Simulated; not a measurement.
Strain response of SnS

Computed with an electronic-structure code, DFT PBEsol, scalar-relativistic, plane waves, PAW. Settings: 420 eV cutoff, 10×4×10 k-mesh, Gaussian smearing of 0.10 eV, no spin polarisation.

Starting point, cell and atoms relaxed:

```yaml
crystal:
  lattice:
    - [4.03819, 0.00000, 0.00000]
    - [0.00000, 11.30612, 0.00000]
    - [0.00000, 0.00000, 4.03937]
  atoms:
    - { symbol: Sn, position: [0.50000, 0.62332, 0.75000] }
    - { symbol: Sn, position: [0.00000, 0.87668, 0.25000] }
    - { symbol: Sn, position: [0.00000, 0.12332, 0.75000] }
    - { symbol: Sn, position: [0.50000, 0.37668, 0.25000] }
    - { symbol: S, position: [0.50000, 0.85221, 0.75000] }
    - { symbol: S, position: [0.00000, 0.64779, 0.25000] }
    - { symbol: S, position: [0.00000, 0.35221, 0.75000] }
    - { symbol: S, position: [0.50000, 0.14779, 0.25000] }
```

Deformation: all cell vectors scaled alike, the atoms relaxed, all within the symmetry that the strain leaves. Energies are extrapolated to zero smearing. Stress is positive in compression, on the Cartesian axes of the cell above. Gaps are Kohn–Sham gaps over the whole zone.

```
strain (%)  ΔE (meV/atom) a (Å) b (Å) c (Å)  σxx (GPa)  σyy (GPa)  σzz (GPa) gap (eV)
      -4.0           57.0  3.877  10.854  3.878       8.74       6.56       8.45     metal
      -2.0           12.9  3.957  11.080  3.959       3.66       2.56       3.56     metal
      +0.0            0.0  4.038  11.306  4.039      -0.02       0.04      -0.04      0.01
      +2.0           10.9  4.119  11.532  4.120      -2.76      -1.39      -2.75      0.39
```

This form isn't the usual stable structure of the compound. Closed-shell ions balance this formula, and semilocal functionals make gaps too small, so «metal» can mean here that the functional has closed a real gap.

Run times: 6 of the runs behind this (inputs of 8 atoms) took 52 s to 4.2 min of wall time each (median 2.3 min), on one thread of Intel Xeon Platinum 8488C (Sapphire Rapids). For example: PBEsol single point, 52 s; PBEsol relaxation (3 runs), 2.4 to 4.2 min each. Launch command: `dft run input.yaml --threads 1 --pin off --max-ram 2560MiB --backend cpu --events-out ev --progress --plain --runs-dir out`. Each time covers all that its run computed. The hosts were shared with other jobs. The program was a development build.
